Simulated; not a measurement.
A surface is cut from this relaxed crystal of AlCl$_{3}$:

```
CELL_PARAMETERS angstrom
2.96691 -5.13781 0.00534
2.96691 5.13781 0.00534
-1.92124 0.00000 6.25145
ATOMIC_POSITIONS crystal
Al 0.83337 0.16663 0.00000
Al 0.16663 0.83337 0.00000
Cl 0.07246 0.43169 0.78774
Cl 0.56831 0.92754 0.21226
Cl 0.92754 0.56831 0.21226
Cl 0.43169 0.07246 0.78774
Cl 0.20889 0.20889 0.21260
Cl 0.79111 0.79111 0.78740
```

Miller indices refer to the conventional cell of C2/m (No. 12), a = 5.934 Å, b = 10.276 Å, c = 6.540 Å, α = 90.00°, β = 106.98°, γ = 90.00°. The bulk's gap is 5.30 eV.

The (021) slab of 24 planes, 10.7 Å thick with 15 Å of vacuum as cut; outer planes Cl (top) and Cl (bottom).

Level of theory: DFT PBEsol, scalar-relativistic, plane waves, PAW. Plane waves to 420 eV, a k mesh through Γ of 5×4×1 on the computed 24-atom cell and Gaussian smearing (0.05 eV); no spin polarisation. The cell repeats along c with a dipole correction in the vacuum.

On relaxing, some neighbouring planes pass each other, so their spacing turns negative.

Results for the relaxed slab:

```yaml
Surface_energy_mean_of_both_faces: 0.13 J/m²
Gap_of_the_slab_on_the_mesh: 4.82 eV
Bulk_valence_band_top_under_the_vacuum_level: 8.40 eV
Bulk_conduction_band_bottom_under_the_vacuum_level: 3.10 eV
```

Relaxation lowers the energy by 0.248 J/m² a face; the largest move is 1.582 Å.

```csv
plane (bottom to top),atoms,"spacing to next, bulk (Å)",relaxed (Å),change (%)
1,Cl,0.261,-0.826,-416.8
2,Cl,0.479,1.595,+232.9
3,Al,0.378,0.207,-45.3
4,Cl,0.568,0.725,+27.6
5,Cl,0.378,0.319,-15.8
6,Al,0.479,0.525,+9.5
7,Cl,0.261,0.202,-22.4
8,Cl,1.167,1.227,+5.2
9,Cl,0.261,0.213,-18.3
10,Cl,0.479,0.518,+8.0
11,Al,0.378,0.398,+5.3
12,Cl,0.568,0.537,-5.3
13,Cl,0.378,0.398,+5.3
14,Al,0.479,0.518,+8.0
15,Cl,0.261,0.213,-18.3
16,Cl,1.167,1.227,+5.2
17,Cl,0.261,0.202,-22.4
18,Cl,0.479,0.525,+9.5
19,Al,0.378,0.319,-15.8
20,Cl,0.568,0.725,+27.6
21,Cl,0.378,0.207,-45.3
22,Al,0.479,1.595,+232.9
23,Cl,0.261,-0.826,-416.8
24,Cl,,,
```

The gap is read on a mesh, which can miss the band edges, so it can be too wide.

Wall-clock times, where recorded: PBEsol cell relaxation (8 atoms), 40 s; PBEsol single point (2 runs, 8 to 24 atoms), 21 s to 1.9 min each; PBEsol relaxation (24 atoms), 29 min. They ran on 2 threads of Arm Neoverse V2. Launch command: `dft run input.yaml --threads 2 --pin off --max-ram 5120MiB --backend cpu --events-out ev --progress --plain --runs-dir out`. This isn't a like-for-like benchmark. The hosts were shared with other jobs. The program was a development build.
